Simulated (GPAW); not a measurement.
A run of GPAW 26.7.0:

The input run.py:

```python
from ase import Atoms
from ase.calculators.mixing import SumCalculator
from ase.eos import EquationOfState
from ase.io import Trajectory
from ase.units import GPa
from dftd4.ase import DFTD4
from gpaw import GPAW, PW

atoms = Atoms(['Sc', 'F', 'F', 'F'],
              cell=[[4.01245, 0.0, 0.0],
                    [0.0, 4.01245, 0.0],
                    [0.0, 0.0, 4.01245]],
              scaled_positions=[[0.0, 0.0, 0.0],
                                [0.0, 0.0, 0.5],
                                [0.0, 0.5, 0.0],
                                [0.5, 0.0, 0.0]],
              pbc=True)

traj = Trajectory('eos.traj', 'w')
volumes, energies = [], []
for x in [0.94, 0.96, 0.98, 1.0, 1.02, 1.04, 1.06]:
    a = atoms.copy()
    a.set_cell(atoms.cell * x**(1 / 3), scale_atoms=True)
    calc = GPAW(mode=PW(800),
                xc='PBE',
                kpts={'size': (6, 6, 6), 'gamma': True},
                occupations={'name': 'fermi-dirac', 'width': 0.05},
                nbands=30,
                convergence={'density': 1e-05, 'energy': 1e-05},
                maxiter=150,
                txt=f'eos-{x:.2f}.txt')
    a.calc = SumCalculator([calc, DFTD4(method='pbe')])
    energies.append(a.get_potential_energy())
    volumes.append(a.get_volume())
    p = -a.get_stress()[:3].mean() / GPa
    calc.write(f'eos-{x:.2f}.gpw')
    traj.write(a)
    print(f'{x:.2f} {volumes[-1]:10.4f} A^3 {energies[-1]:14.6f} eV {p:9.3f} GPa', flush=True)

v0, e0, B = EquationOfState(volumes, energies, eos='birchmurnaghan').fit()
print(f'V0 = {v0:.4f} A^3, E0 = {e0:.6f} eV, B0 = {B / GPa:.2f} GPa')
```

Potentials or basis: GPAW PAW data sets (gpaw-data 1.2.1), pw.

Run with:

```console
$ OMP_NUM_THREADS=1 python run.py
```

Hardware: 1 thread of Intel(R) Xeon(R) 6975P-C (Granite Rapids), on a shared host.

Q: How long does it take, and how much memory?

A: It took 3 min on 1 thread of Intel(R) Xeon(R) 6975P-C (Granite Rapids), with other jobs on the host, peak memory 0.36 GiB. Counts: scf iterations 70, plane waves 3136, bands 30, k points 20.
